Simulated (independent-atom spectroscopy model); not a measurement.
Line intensities are computed for a thin foil, without absorption or detector efficiency. Only a fixed set of main lines is modelled (Kα, Kβ; from Sc Lℓ, Lη, Lα, Lβ1-4,6,15, Lγ1-3; from Gd Mα and Mβ, which are rough), and Siegbahn partners within 80 eV are merged at their weighted mean. Lines under 0.5 % are left out. Conditions: 60 keV beam, spectrum up to 20 keV.

**Question.** Every element of the compound shows at least one peak. Which elements are present, and in what ratio?

```csv
energy (keV),relative intensity
0.277,13.7
0.525,88.6
2.422,100.0
2.525,50.7
9.419,2.2
10.731,4.2
10.839,37.1
12.480,0.55
12.691,1.7
12.976,8.0
13.024,13.3
13.211,1.8
15.248,2.8
15.709,0.52
```

In this model the signal per atom, relative to the largest, is 0.275 for the peak at 0.277, 0.355 for the peak at 0.525, 1.00 for the peak at 2.422.

**Answer.** Bi₂CO₅. Assignments: 0.277 C Kα1,2, 0.525 O Kα1,2, 2.422 Bi Mα1,2, 2.525 Bi Mβ, 9.419 Bi Lℓ, 10.731 Bi Lα2, 10.839 Bi Lα1, 12.480 Bi Lβ6, 12.691 Bi Lβ4, 12.976 Bi Lβ2,15, 13.024 Bi Lβ1, 13.211 Bi Lβ3, 15.248 Bi Lγ1, 15.709 Bi Lγ3. Intensity over signal per atom gives C 13.7/0.275 ≈ 50, O 88.6/0.355 ≈ 250, Bi 100.0/1.00 ≈ 100, in the ratio 1 : 5 : 2.
